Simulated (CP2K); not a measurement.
**AlRh under changes of volume**

One of the cells (13.196 Å³/atom); the others are scaled copies at fixed shape and fractional positions:

```
Rh Al
1.0
     2.97732    0.00000    0.00000
     0.00000    2.97732    0.00000
     0.00000    0.00000    2.97732
Rh Al
1 1
Direct
  0.50000 0.50000 0.50000
  0.00000 0.00000 0.00000
```

The cell comes from a database or a generator and needn't be the stable form of this composition.

```yaml
Program: CP2K 2026.2
Functional: PBEsol
Potentials_or_basis: POTENTIAL_UZH Rh GTH-PBE-q17, Al GTH-PBE-q3; TZVP-MOLOPT-PBE-GTH basis
Density_cutoff: 6123 eV
k_mesh: 9 × 9 × 9
Occupations: fermi-dirac, width 0.01 eV
Spin: no spin polarisation
```

```tsv
volume (Å³/atom)	energy over the lowest point (meV/atom)	pressure (GPa)
12.404	41.93	16.5
12.668	19.48	10.9
12.932	5.80	5.8
13.196	0.00	1.3
13.460	?	?
13.724	8.87	-6.4
13.988	22.15	-9.7
```

Task: What does the run at 13.460 Å³/atom give?

Result: Energy over the lowest point 1.27 meV/atom; pressure -2.8 GPa.

Worked out: A Birch-Murnaghan fit of order 3 (a polynomial in V^(-2/3)) to the other rows has its minimum at 13.28 Å³/atom with B0 = V·E''(V) = 208 GPa and B' = 4.5. It gives 1.27 meV/atom at 13.460 Å³/atom, against the run's 1.27, and -dE/dV = -2.8 GPa, against -2.8.

Energies are extrapolated to zero smearing.

Caveats: the potentials were made for another functional, which shifts forces and pressure; the basis of atomic orbitals isn't converged, which shifts pressures, moduli and gaps.

Run times: 7 timed runs behind this (PBEsol single point; inputs of 2 atoms) took 47 to 63 s of wall time each (median 53 s), on one thread of Arm Neoverse V2. Launch command: `OMP_NUM_THREADS=1 cp2k.psmp -i alrh_eos.inp -o alrh_eos.out`. The hosts were shared with other jobs, which can slow a run.
